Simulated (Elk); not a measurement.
The system is RbCl.

```
Rb Cl
1.0
     0.00000    3.27400    3.27400
     3.27400    0.00000    3.27400
     3.27400    3.27400    0.00000
Rb Cl
1 1
Direct
  0.00000 0.00000 0.00000
  0.50000 0.50000 0.50000
```

Base run:

```yaml
Program: Elk 11.2.3 (patched build)
Functional: PBEsol
Potentials_or_basis: APW+lo
rgkmax: 8
k_mesh: 7 × 7 × 7
Occupations: fermi-dirac, width 0.05 eV
Spin: no spin polarisation
```

Its results: band gap on the k mesh 4.91 eV, direct.

**Question.** The run is repeated on the same cell with these changes: functional from PBEsol to TB-mBJ. What comes out?

**Answer.** Band gap on the k mesh 8.04 eV, direct.

Caveats: this is a model potential without an energy functional, so only levels have meaning (some runs).

Wall-clock times with 2 atoms in the input: PBEsol band structure, 11 s; TB-mBJ band structure, 35 s. They ran on 2 threads of Arm Neoverse V2. Each time covers all that its run computed. The hosts were shared with other jobs, which can slow a run.
